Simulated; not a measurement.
## Calculated 135Ba nuclear quadrupole resonance for Ba₄Zr₃S₁₀

Cell: a Materials Project structure (computed, not necessarily an observed phase), taken as it stands.

Space group I4/mmm (No. 139); a = 5.0489, c = 35.9262 Å.

| site | Wyckoff | site symmetry | x | y | z |
| --- | --- | --- | --- | --- | --- |
| Ba1 | 4e | 4mm | 0.0000 | 0.0000 | 0.4326 |
| Ba3 | 4e | 4mm | 0.0000 | 0.0000 | 0.3003 |
| Zr5 | 2a | 4/mmm | 0.0000 | 0.0000 | 0.0000 |
| Zr6 | 4e | 4mm | 0.0000 | 0.0000 | 0.8568 |
| S8 | 8g | 2mm. | 0.5000 | 0.0000 | 0.3606 |
| S12 | 4c | mmm. | 0.0000 | 0.5000 | 0.0000 |
| S14 | 4e | 4mm | 0.0000 | 0.0000 | 0.2131 |
| S15 | 4e | 4mm | 0.0000 | 0.0000 | 0.9295 |

One atom of each set is listed; the run and its k-mesh use a cell of 17 atoms with edges of 18.31, 18.31, 18.31 Å.

All values are calculated (DFT, PBE, plane waves and PAW, scalar-relativistic, 420 eV cutoff, Γ-centred 8×8×8 k-points, Fermi–Dirac smearing 0.02 eV), not measured.

135Ba: I = 3/2, Q = 153.0 mb (year-2017 value). Static lattice, zero field.

**Question.** At which frequencies do the 135Ba NQR lines lie?

**Answer.** For I = 3/2 there is one line, ν = (|C_Q|/2)(1 + η²/3)^½.

| site | atoms | V_zz (10²¹ V/m²) | C_Q (MHz) | η | line frequencies (MHz) |
| --- | --- | --- | --- | --- | --- |
| Ba1 | 2 | 1.37 | 5.07 | 0.00 | 2.54 |
| Ba3 | 2 | -4.98 | -18.4 | 0.00 | 9.21 |

**Question.** And for ¹³⁷Ba (I = 3/2, Q = 236.0 mb) on Ba3?

**Answer.** C_Q scales with Q to -28.4 MHz, with lines at 14.2 MHz.

An axis of threefold or higher order runs through Ba1 and Ba3, so V_zz lies along it and η is zero.

Without spin–orbit coupling (the program notes it for Ba) the gradients can shift by some per cent, and by up to a factor of two, as the program warns. With a gap of 0.5 eV on this mesh, the gradients can still move by some per cent as the k-mesh gets denser.

The run behind this (17 atoms in its input) took 2.4 min of wall time on one thread of Intel Xeon Gold 6455B (Sapphire Rapids). The command was `dft run input.yaml --threads 1 --pin off --max-ram 3072MiB --backend cpu --events-out ev --progress --plain --runs-dir out`. The host was shared, so the time is rough. The program was a development build.
